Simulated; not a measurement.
# Orbital-resolved density of states of YOF

```xyz
6
Lattice="1.8985 1.0961 6.2967 -1.8985 1.0961 6.2967 0.0000 -2.1922 6.2967" Properties=species:S:1:pos:R:3 pbc="T T T"
Y     0.0000    0.0000    4.5563
Y     0.0000    0.0000   14.3337
O     0.0000    0.0000    2.2101
O     0.0000    0.0000   16.6799
F     0.0000    0.0000    7.0271
F     0.0000    0.0000   11.8629
```

Atom numbers follow the list: Y1, Y2, O3, O4, F5, F6.

The cell comes from COD entry 2106385, which wasn't checked; take it as a given geometry.

These are results of DFT, PBE, all-electron LAPW, scalar-relativistic, not measurements.

The runs use a Γ-centred 8×8×8 k mesh, Fermi–Dirac smearing of 0.01 eV, basis error target 1 meV/atom, no spin polarisation.

States per eV for one atom of each kind, in 0.4 eV bins named by their centres, from the valence-band top, projected on a minimal set of Löwdin-orthogonalised atomic shells; orbitals are real harmonics on the Cartesian axes, equal curves share a column, and empty bins are left out, as is all above 8.3 eV, near the top of the computed bands.

Y1 4d:

```
# E all dz2 dxz=dyz dx2-y2=dxy
-4.6 0.10 0.00 0.03 0.01
-4.2 0.48 0.10 0.10 0.09
-3.8 0.16 0.05 0.03 0.02
-3.4 0.26 0.04 0.02 0.09
-3.0 0.26 0.04 0.04 0.07
-2.6 0.01 0.00 0.00 0.00
-1.8 0.28 0.05 0.08 0.04
-1.4 0.52 0.06 0.16 0.08
-1.0 0.28 0.07 0.04 0.07
-0.6 0.35 0.14 0.01 0.09
-0.2 0.17 0.04 0.02 0.05
5.0 0.24 0.00 0.05 0.07
5.4 0.66 0.01 0.18 0.15
5.8 0.65 0.01 0.23 0.09
6.2 0.55 0.01 0.22 0.05
6.6 2.30 0.08 0.84 0.27
7.0 2.32 0.12 0.76 0.34
7.4 2.58 0.15 0.82 0.39
7.8 1.37 0.18 0.36 0.23
8.2 1.12 0.54 0.12 0.17
```

O3 2p:

```
# E all pz px=py
-4.6 0.06 0.03 0.01
-4.2 0.22 0.05 0.08
-3.8 0.05 0.02 0.02
-3.4 0.38 0.09 0.14
-3.0 0.31 0.14 0.09
-1.8 1.07 0.46 0.31
-1.4 2.83 0.60 1.12
-1.0 2.14 0.72 0.71
-0.6 2.57 0.66 0.95
-0.2 2.60 1.35 0.63
5.0 0.04 0.00 0.02
5.4 0.12 0.03 0.05
5.8 0.12 0.04 0.04
6.2 0.04 0.01 0.02
6.6 0.12 0.08 0.02
7.0 0.13 0.08 0.02
7.4 0.14 0.04 0.05
7.8 0.08 0.04 0.02
8.2 0.08 0.04 0.02
```

F5 2p:

```
# E all pz px=py
-4.6 0.56 0.15 0.20
-4.2 3.77 1.33 1.22
-3.8 1.87 0.83 0.52
-3.4 2.07 0.65 0.71
-3.0 3.82 1.10 1.36
-2.6 0.17 0.00 0.08
-1.8 0.19 0.08 0.05
-1.4 0.56 0.19 0.18
-1.0 0.42 0.13 0.15
-0.6 0.34 0.10 0.12
-0.2 0.15 0.04 0.05
5.0 0.01 0.01 0.00
5.4 0.02 0.01 0.00
5.8 0.02 0.01 0.00
6.2 0.01 0.00 0.00
6.6 0.09 0.02 0.03
7.0 0.07 0.02 0.03
7.4 0.05 0.01 0.02
7.8 0.02 0.01 0.01
8.2 0.02 0.01 0.01
```

Y1 5s:

```
# E all
-4.6 0.02
-4.2 0.07
-3.8 0.02
-3.4 0.06
-3.0 0.03
-1.8 0.04
-1.4 0.04
-1.0 0.04
-0.6 0.02
-0.2 0.02
5.4 0.01
5.8 0.01
6.2 0.07
6.6 0.08
7.0 0.13
7.4 0.17
7.8 0.11
8.2 0.09
```

The run behind this (6 atoms in its input) needed 60 s of wall time on 2 threads of AMD EPYC 7R13 (Zen 3), with a peak memory of 0.89 GiB. The command was `dft run input.yaml --threads 2 --pin off --max-ram 6144MiB --backend cpu --events-out ev --progress --plain --runs-dir out`. The host was shared, so the time is rough. The program was a development build.
